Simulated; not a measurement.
InGa3N4: random displacements

All numbers below come from DFT LDA, scalar-relativistic, plane waves, PAW. The runs took a 420 eV cutoff, a Γ-centred 12×12×4 mesh and Gaussian smearing (0.05 eV). No spin polarisation. Energies are free energies at this smearing, counted from the undisturbed cell; pressure is positive in compression.

Reference structure (as given, not relaxed at this level, and it needn't be the usual structure):

```
CELL_PARAMETERS angstrom
3.30561 0.00000 0.00000
-1.65280 2.86274 0.00000
0.00000 0.00000 10.82516
ATOMIC_POSITIONS crystal
In 0.00000 0.00000 0.99853
Ga 0.66667 0.33333 0.25949
Ga 0.66667 0.33333 0.73801
Ga 0.00000 0.00000 0.49822
N 0.66667 0.33333 0.07996
N 0.66667 0.33333 0.55597
N 0.00000 0.00000 0.31644
N 0.00000 0.00000 0.79518
```

The atoms are displaced (Å, in the unstrained cell):

```csv
atom,ux,uy,uz
In1,0.134,-0.431,-0.358
Ga2,-0.497,-0.065,-0.074
Ga3,-0.229,-0.121,-0.064
Ga4,-0.032,0.324,-0.026
N5,0.168,0.310,0.204
N6,0.353,0.075,-0.084
N7,-0.078,0.085,0.216
N8,0.182,-0.176,0.186
```

The cell is not strained.

(1) What are the energy change, the stress and the forces?

Answers

(1) ΔE = 1046.3 meV/atom; stress (xx, yy, zz, yz, xz, xy; compression positive) (11.38, 2.91, 41.02, -7.50, -13.62, -8.87) GPa; gap on the mesh 0.06 eV.
| atom | Fx (eV/Å) | Fy | Fz |
| --- | --- | --- | --- |
| In1 | -0.55 | 0.48 | 13.73 |
| Ga2 | 2.98 | 2.00 | -0.81 |
| Ga3 | 2.45 | 1.21 | -2.26 |
| Ga4 | 9.37 | -5.48 | -2.48 |
| N5 | 0.09 | -2.82 | 0.49 |
| N6 | -10.86 | 5.25 | 7.14 |
| N7 | -2.39 | -1.96 | -2.49 |
| N8 | -1.09 | 1.31 | -13.33 |

Cost: 1 run of about 1.5 core-minutes, on AMD EPYC 7R43 (Zen 3) (shared hosts).